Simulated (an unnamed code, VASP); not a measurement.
Given: the input of a run of the unnamed code on CuCl.

Contents of input.yaml:

```yaml
crystal:
  lattice:
    - [3.9866861357, 0.0, 0.0]
    - [-1.9933430678, 3.4525714704, 0.0]
    - [0.0, 0.0, 6.54591432]
  atoms:
    - { symbol: Cu, position: [0.6666666667, 0.3333333333, 0.5] }
    - { symbol: Cu, position: [0.3333333333, 0.6666666667, 0.0] }
    - { symbol: Cl, position: [0.6666666667, 0.3333333333, 0.885] }
    - { symbol: Cl, position: [0.3333333333, 0.6666666667, 0.385] }
hamiltonian:
  xc: pbesol
  pseudopotentials: { kind: paw }
kpoints:
  mp_grid: { grid: [8, 8, 4] }
scf:
  occupations: { method: fermi_dirac, width: 0.05 }
output:
  forces: true
  stress: true
  eigenvalues: true
```

Potentials or basis: unnamed-code PAW.

The run is started by

```bash
$ dft run input.yaml --threads 1 --pin off --max-ram 3584MiB --backend cpu --events-out ev --progress --plain --runs-dir out
```

Question: Set up the same calculation for VASP 6.6.1. Potentials there: VASP PAW PBE potentials, release 64 (Cu, Cl).

Answer: As run (the cutoff follows the program's own potentials):

Contents of INCAR:

```
SYSTEM = CuCl
  PREC = Accurate
  ENCUT = 520
  EDIFF = 1E-7
  ISMEAR = -1
  SIGMA = 0.05
  LREAL = .False.
  LASPH = .True.
  NELM = 100
  ALGO = Normal
  ISIF = 2
  LWAVE = .False.
  LCHARG = .False.
  GGA = PS
  NBANDS = 26
```

KPOINTS

```
Automatic mesh
0
Gamma
  8 8 4
  0 0 0
```

File POSCAR:

```
CuCl
1.0
    3.9866861357      0.0000000000      0.0000000000
   -1.9933430678      3.4525714704      0.0000000000
    0.0000000000      0.0000000000      6.5459143200
Cu Cl
2 2
Direct
    0.6666666667      0.3333333333      0.5000000000
    0.3333333333      0.6666666667      0.0000000000
    0.6666666667      0.3333333333      0.8850000000
    0.3333333333      0.6666666667      0.3850000000
```

Potentials or basis: VASP PAW PBE potentials, release 64 (Cu, Cl).

The run is started by

```sh
$ cat potpaw_PBE.64/Cu/POTCAR potpaw_PBE.64/Cl/POTCAR > POTCAR
$ mpirun -np 1 vasp_std > vasp.out
```

Both were run:

|  | VASP | unnamed code | unnamed code less VASP |
| --- | --- | --- | --- |
| gap on the k mesh at the Fermi level (eV) | 0.26 | 0.26 | +0.003 |
| least direct gap on the mesh (eV) | 0.26 | 0.26 | +0.003 |
| pressure (GPa) | -7.2 | -7.3 | -0.10 |
| largest component of the traceless stress (GPa) | 0.15 | 0.17 | +0.019 |
| rms of the force components (eV/Å) | 0.008 | 0.010 | +0.0015 |

Atom by atom the forces differ by 0.001 eV/Å (rms over components). The two sets of potentials don't hold the same shells in valence.

Caveats: the PAW data sets were made with another functional, which shifts forces and pressure a little (VASP); the PAW data sets come from PBE, with cores solved anew for the run's functional, which leaves a small shift of forces and pressure (unnamed code).

Run times:

|  | unnamed code | VASP |
| --- | --- | --- |
| wall time | 5.6 s | not given |
| run on | 1 thread | 1 core |
| processor | Intel Xeon at 2.3 GHz | Intel Xeon Platinum 8488C (Sapphire Rapids) |
| launch command | `dft run input.yaml --threads 1 --pin off --max-ram 3584MiB --backend cpu --events-out ev --progress --plain --runs-dir out` | `mpirun -np 1 vasp_std > vasp.out` |

Each run was timed once on a shared host, so it is rough. A time includes anything else that the run computed. The unnamed code was a development build. These times show the scale of the cost.
